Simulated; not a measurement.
Cs2PdI2Br4 (I4/mmm) by several functionals

All numbers come from a plane-wave code. Calculated for a static, non-magnetic cell.

Structure: Cs2PdI2Br4 (started from an entry of an open crystallographic database), at its r2SCAN minimum. It is tetragonal, I4/mmm (No. 139); a = 8.568 Å, c = 9.030 Å in the conventional setting, 36.82 Å³ an atom. Cs is surrounded by 8 Br at 3.82 Å and 4 I at 4.36 Å; Pd is surrounded by 4 Br at 2.46 Å and 2 I at 3.09 Å; I is surrounded by 1 I at 2.85 Å and 1 Pd at 3.09 Å and 4 Cs at 4.36 Å; Br is surrounded by 1 Pd at 2.46 Å and 4 Cs at 3.82 Å.

```cif
data_structure
_symmetry_space_group_name_H-M 'P 1'
_symmetry_Int_Tables_number 1
_cell_length_a 7.5556
_cell_length_b 7.5556
_cell_length_c 7.5556
_cell_angle_alpha 110.922
_cell_angle_beta 110.922
_cell_angle_gamma 106.608
_cell_volume 331.42
loop_
_atom_site_label
_atom_site_type_symbol
_atom_site_fract_x
_atom_site_fract_y
_atom_site_fract_z
_atom_site_occupancy
Cs1 Cs 0.75000 0.25000 0.50000 1
Cs2 Cs 0.25000 0.75000 0.50000 1
Pd1 Pd 0.00000 0.00000 0.00000 1
I1 I 0.34210 0.34210 0.00000 1
I2 I 0.65790 0.65790 0.00000 1
Br1 Br 0.20316 0.20316 0.40631 1
Br2 Br 0.20316 0.79684 0.00000 1
Br3 Br 0.79684 0.79684 0.59369 1
Br4 Br 0.79684 0.20316 0.00000 1
```

Relaxed lattice by functional, symmetry kept:
```tsv
functional	k mesh	a (Å)	c (Å)	volume (Å³/atom)
PBE	4×4×4	8.700	9.164	38.53
r2SCAN	4×4×4	8.568	9.030	36.82
```

On this one geometry the levels give:
```csv
level,k mesh,gap (eV),kind,edges,least direct gap (eV)
PBE,4×4×4,0.67,indirect,Γ → M,0.84
PBE+SOC,4×4×4,0.46,indirect,Γ → M,0.78
r2SCAN,4×4×4,0.85,indirect,Γ → M,1.01
HSE06,4×4×4,1.44,indirect,Γ → M,1.61
PBE0,4×4×4,2.11,indirect,Γ → M,2.28
```
PBE, PBE+SOC: smearing of 0.02 eV; the others have fixed occupations.
Wave cutoffs: 420 eV, 500 eV (r2SCAN).

With HSE06 the valence top lies at Γ and the conduction bottom at M, 1.44 eV higher; the smallest vertical gap, at X, is 1.61 eV. Spin-orbit coupling changes the PBE gap by -0.21 eV, to 0.46 eV.

r2SCAN covers 23 % of the step from PBE to HSE06. For gaps to 0.1 eV, spin-orbit coupling (up to 0.21 eV here) has to be included. All these functionals give a gap of the same kind, indirect.

Only the levels marked +SOC include spin-orbit coupling.

Cost: 7 timed runs behind this (inputs of 9 atoms) took 16 s to 2.9 min of wall time each (median 33 s), on 2 threads of AMD EPYC 7R13 (Zen 3), plus one NVIDIA H100 GPU for 3 of the runs. Among them: r2SCAN single point, 18 s on 2 threads; PBE band structure, 21 s on 2 threads; PBE relaxation, 33 s on 2 threads; r2SCAN relaxation, 72 s on 2 threads; PBE0 single point, 2.6 min on one NVIDIA H100 GPU, with 2 threads; HSE06 single point, 2.9 min on one NVIDIA H100 GPU, with 2 threads. The times give a sense of scale, and aren't a controlled comparison. The hosts were shared with other jobs. The program was a development build.
